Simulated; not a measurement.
The system is LaS.

```
La S
1.0
     0.00000    2.92700    2.92700
     2.92700    0.00000    2.92700
     2.92700    2.92700    0.00000
La S
1 1
Direct
  0.00000 0.00000 0.00000
  0.50000 0.50000 0.50000
```

```yaml
Program: an electronic-structure code
Task: relaxation of cell and atoms
Functional: PBEsol
Potentials_or_basis: built-in PAW
Cutoff: "420 eV (not typed: the program's choice for these potentials)"
k_mesh: 8 × 8 × 8
Occupations: fermi-dirac, width 0.05 eV
Spin: no spin polarisation
Hubbard_terms: La f U = 1 eV
```

At the start: volume 25.08 Å³/atom.

**Question.** How do energy, volume and symmetry change on relaxing?

**Answer.** It ends after 4 steps and the volume is 24.54 Å³/atom (-2.2 %); space group Fm-3m (No. 225, to 0.05 Å).

The path:
```
step  energy change (eV)  largest force (eV/Å)  volume (Å³)
   1              0.0000                0.0000        50.15
   2             -0.0064                0.0000        49.13
   3             -0.0064                0.0000        49.07
   4             -0.0064                0.0000        49.07
```

Final structure:
```yaml
crystal:
  lattice:
    - [0.00000, 2.90584, 2.90584]
    - [2.90584, 0.00000, 2.90584]
    - [2.90584, 2.90584, 0.00000]
  atoms:
    - { symbol: La, position: [0.00000, 0.00000, 0.00000] }
    - { symbol: S, position: [0.50000, 0.50000, 0.50000] }
```

Caveat: the magnetic or orbital state may not be the lowest; the plane-wave basis is chosen anew once the cell has moved, so the energies of steps on either side of that aren't comparable; U without spin polarisation on a metal has little footing; the PAW data sets come from PBE, with cores solved anew for the run's functional, which leaves a small shift of forces and pressure.

Cost: the PBEsol+U cell relaxation behind this (2 atoms in its input) needed 6.1 s (wall time) on 2 threads of Arm Neoverse V1, with a peak memory of 0.36 GiB. Launch command: `dft run input.yaml --threads 2 --pin off --max-ram 5632MiB --backend cpu --events-out ev --progress --plain --runs-dir out`. The host was shared, so the time is rough. The program was a development build.
